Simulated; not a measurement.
SiO2 (P3_121) from a database of computed structures, relaxed with r2SCAN. It is trigonal, P3_121 (No. 152); conventional cell a = 4.920 Å, c = 5.415 Å, 12.61 Å³ an atom. Si is surrounded by 4 O at 1.61–1.62 Å; O is surrounded by 2 Si at 1.61–1.62 Å.

The axes x, y and z are those of this cell:
```
Si O
1.0
     4.91955    0.00000    0.00000
    -2.45977    4.26045    0.00000
     0.00000    0.00000    5.41495
Si O
3 6
Direct
  0.53111 0.53111 0.00000
  0.00000 0.46889 0.66667
  0.46889 0.00000 0.33333
  0.26918 0.41312 0.78442
  0.58688 0.85607 0.11775
  0.14393 0.73082 0.45109
  0.41312 0.26918 0.21558
  0.73082 0.14393 0.54891
  0.85607 0.58688 0.88225
```

Unstrained: PBE gives an indirect gap of 5.946 eV, from K to Γ; the least direct gap is 6.232 eV at Γ–A (0.10 of the way from Γ). With r2SCAN the valence top lies at K and the conduction bottom at Γ, 6.601 eV higher; the smallest vertical gap, at Γ–A (0.10 of the way from Γ), is 6.886 eV. HSE06 gives an indirect gap of 7.785 eV, from K to Γ; the least direct gap is 8.081 eV at Γ–A (0.10 of the way from Γ). Meshes: PBE 6×6×6, r2SCAN 6×6×6, HSE06 6×6×4. Strains are changes of length per length. After each strain the atoms were relaxed again with r2SCAN within the symmetry that the strain leaves, so tilts or polar shifts that break it weren't tested; points keep the names that they have in the unstrained zone. The values are computed, spin-unpolarised, and not measurements.

(1) Estimate what epitaxial -2.0 % in the xy plane, free normal strain +0.51 % does to the gap.

(2) Apply epitaxial -3.0 % in the xy plane, free normal strain +0.80 %. How far does the gap move, against the unstrained cell?

(3) Estimate what epitaxial +3.0 % in the xy plane, free normal strain -0.58 % does to the gap.

(4) Estimate what epitaxial +2.0 % in the xy plane, free normal strain -0.41 % does to the gap.

(5) For epitaxial -1.0 % in the xy plane, how far does the free direction move, and what happens to the gap?

(6) For epitaxial +1.0 % in the xy plane, how far does the free direction move, and what happens to the gap?

(7) Order the strained cells by their HSE06 gap, smallest first.
A. epitaxial -1.0 % in the xy plane
B. epitaxial +2.0 % in the xy plane
C. epitaxial +1.0 % in the xy plane
D. epitaxial -2.0 % in the xy plane
E. epitaxial +3.0 % in the xy plane
F. epitaxial -3.0 % in the xy plane

Results:

(1) PBE: the gap goes from 5.946 to 6.058 eV (+0.112 eV). r2SCAN: the gap goes from 6.601 to 6.733 eV (+0.132 eV). HSE06: the gap goes from 7.785 to 7.913 eV (+0.128 eV). The r2SCAN energy rises by 3.1 meV an atom.

(2) PBE: the gap goes from 5.946 to 6.113 eV (+0.167 eV). r2SCAN: the gap goes from 6.601 to 6.798 eV (+0.197 eV). HSE06: the gap goes from 7.785 to 7.976 eV (+0.191 eV). The r2SCAN energy rises by 7.1 meV an atom.

(3) PBE: the gap goes from 5.946 to 5.773 eV (-0.173 eV). r2SCAN: the gap goes from 6.601 to 6.397 eV (-0.204 eV). HSE06: the gap goes from 7.785 to 7.588 eV (-0.197 eV). The r2SCAN energy rises by 6.0 meV an atom.

(4) PBE: the gap goes from 5.946 to 5.831 eV (-0.115 eV). r2SCAN: the gap goes from 6.601 to 6.465 eV (-0.136 eV). HSE06: the gap goes from 7.785 to 7.654 eV (-0.131 eV). The r2SCAN energy rises by 2.7 meV an atom.

(5) The normal strain at zero normal stress is +0.27 %, 0.27 of the in-plane strain with the sign turned. PBE: the gap goes from 5.946 to 6.002 eV (+0.056 eV). r2SCAN: the gap goes from 6.601 to 6.667 eV (+0.066 eV). HSE06: the gap goes from 7.785 to 7.849 eV (+0.064 eV).

(6) The normal strain at zero normal stress is -0.19 %, 0.19 of the in-plane strain with the sign turned. PBE: the gap goes from 5.946 to 5.888 eV (-0.058 eV). r2SCAN: the gap goes from 6.601 to 6.533 eV (-0.068 eV). HSE06: the gap goes from 7.785 to 7.719 eV (-0.066 eV).

(7) E (7.59 eV), B (7.65 eV), C (7.72 eV), A (7.85 eV), D (7.91 eV), F (7.98 eV).

The meshes of the hybrids are coarse, so their gaps aren't converged to the digits shown.

Wall times with 9 atoms in the input: PBE single point (7 runs), 4.5 to 5.2 s each on 2 threads; r2SCAN single point (7 runs), 9.8 to 13 s each on 2 threads; HSE06 single point (7 runs), 37 to 50 s each on one NVIDIA H100 GPU, with 2 threads. They ran on 2 threads of AMD EPYC 7R13 (Zen 3), plus one NVIDIA H100 GPU for 7 of the runs. Each time covers all that its run computed. The hosts were shared with other jobs. The program was a development build.
